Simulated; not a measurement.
Debugging a convergence test of the k-point mesh of LaOF, space group P4/nmm (unnamed code through its Python package).

The script, `laof_kconv.py`:
```python
"""Convergence of LaOF with the k-point mesh."""

import dft
from ase import Atoms
import matplotlib.pyplot as plt


def main() -> None:
    atoms = Atoms(
        ["La", "La", "O", "O", "F", "F"],
        scaled_positions=[
            [0.0, 0.5, 0.778],
            [0.5, 0.0, 0.222],
            [0.0, 0.0, 0.5],
            [0.5, 0.5, 0.5],
            [0.0, 0.0, 0.0],
            [0.5, 0.5, 0.0],
        ],
        cell=[
            [4.091, 0.0, 0.0],
            [0.0, 4.091, 0.0],
            [0.0, 0.0, 5.852],
        ],
        pbc=True,
    )
    system = dft.Crystal.from_ase(atoms)

    calc = (
        system.calculation()
        .basis(16 * dft.Ha)
        .occupations(dft.OccupationsMethod.FIXED)
        .functional("LDA")
        .relax()  # relax until the tolerances are met
        .elastic("clamped_ion")
    )

    rows = []
    for value in [(2, 2, 2), (3, 3, 2), (4, 4, 3), (5, 5, 3), (6, 6, 4), (7, 7, 5)]:
        rep = calc.kpoints(*value).run(threads=1).report
        rows.append((value, rep["free_energy_ev"] / len(rep["lattice"]["sites"]), rep["n_iterations"], rep["n_kpoints"]))

    print("        mesh   F/atom (eV)    iterations      k-points")
    for row in rows:
        print(f"{str(row[0]):>12s}  {row[1]:12.5f}  {row[2]:12d}  {row[3]:12d}")

    # differences from the last row
    for row in rows[:-1]:
        shift = 1000 * (row[1] - rows[-1][1])
        print(f"{row[0]}: {shift:+.2f} meV/atom" + ("  (within 5 meV)" if abs(shift) < 5 else ""))
    plt.figure(figsize=(4.5, 3))
    plt.plot([str(row[0]) for row in rows], [1000 * (row[1] - rows[-1][1]) for row in rows], "o-")
    plt.xlabel("mesh")
    plt.ylabel("F - F(last) (meV/atom)")
    plt.tight_layout()
    plt.savefig("kconv.png", dpi=100)


if __name__ == "__main__":
    main()
```

`python laof_kconv.py` gives:
```text
Traceback (most recent call last):
  File "laof_kconv.py", line 59, in <module>
    main()
    ~~~~^^
  File "laof_kconv.py", line 34, in main
    .elastic("clamped_ion")
     ~~~~~~~^^^^^^^^^^^^^^^
  ...
dft.errors.InputError: .elastic: this is already a relax run, and a run has one kind. Branch from the calculation before .relax(…) to get a elastic run with the same settings
```
(Library frames cut from the traceback.)

Find the fault and give the corrected script.

The fault: two kinds of run are asked of one calculation. Mended:

```diff
--- before
+++ after
@@ -32,4 +32,2 @@
         .functional("LDA")
-        .relax()  # relax until the tolerances are met
-        .elastic("clamped_ion")
     )
```

The mended script runs so:

```console
$ python laof_kconv.py
        mesh   F/atom (eV)    iterations      k-points
   (2, 2, 2)   -2476.65010             8             6
   (3, 3, 2)   -2476.66379             8             6
   (4, 4, 3)   -2476.66560             8            12
   (5, 5, 3)   -2476.66559             8            12
   (6, 6, 4)   -2476.66561             8            30
   (7, 7, 5)   -2476.66560             8            30
(2, 2, 2): +15.49 meV/atom
(3, 3, 2): +1.81 meV/atom  (within 5 meV)
(4, 4, 3): -0.01 meV/atom  (within 5 meV)
(5, 5, 3): +0.01 meV/atom  (within 5 meV)
(6, 6, 4): -0.02 meV/atom  (within 5 meV)
```

Reading the output:
- The starting cell is as deposited in a crystallographic database; the results hold for this polymorph, which needn't be the stable one.
- Shifts are counted from the finest mesh, which is itself no proven limit.
- Wall time of the script: 19 s on 1 thread of Arm Neoverse V1 (shared host), peak memory 0.48 GiB.

(A comment or docstring line of the script was reworded after the run, the code is as it ran; lines on the test bed's own set-up are left out of the output.)
